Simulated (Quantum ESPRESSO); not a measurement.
LiO, 2 atoms in the cell. It takes space group P4/mmm (No. 123, tetragonal). The conventional cell has a = 2.672 Å, b = 2.672 Å, c = 2.132 Å, α = 90.00°, β = 90.00°, γ = 90.00°. O (site symmetry 4/mmm) is surrounded by 2 O at 2.13 Å and 8 Li at 2.17 Å. Li (site symmetry 4/mmm) has 2 Li at 2.13 Å and 8 O at 2.17 Å as nearest neighbours. The cell comes from a database or a generator and needn't be the stable form of this composition.

* Program: Quantum ESPRESSO 7.5
* Task: phonons
* Functional: LDA
* Potentials or basis: GBRV 1.5 LDA
* Cutoff: 612 eV
* Density cutoff: 4898 eV
* k mesh: 10 × 10 × 12
* Occupations: cold, width 0.2 eV
* Spin: no spin polarisation
* Form of the LDA correlation: PZ81
* Mixing beta: 0.5
* Most SCF iterations: 120
* SCF threshold: 4e-10 Ry

Potentials or basis: GBRV 1.5 LDA.

The run is started by

```bash
$ OMP_NUM_THREADS=1 pw.x -in pw.in > pw.out
$ OMP_NUM_THREADS=1 pw.x -in relax.in > relax.out
$ OMP_NUM_THREADS=1 pw.x -in scf2.in > scf2.out
$ OMP_NUM_THREADS=1 ph.x -in ph.in > ph.out
$ OMP_NUM_THREADS=1 dynmat.x -in dynmat.in > dynmat.out
```

Hardware: 1 thread of Intel(R) Xeon(R) Platinum 8375C CPU @ 2.90GHz (Ice Lake), with other jobs on the host.

Question: Estimate the wall time of this run.

Answer: Wall time 2.3 min on 1 thread of Intel(R) Xeon(R) Platinum 8375C CPU @ 2.90GHz (Ice Lake), on a shared host, peak memory 0.07 GiB. Counts: scf iterations 63, k pools 1, bands 10, ion steps 7, k points 147, g dense 11885.
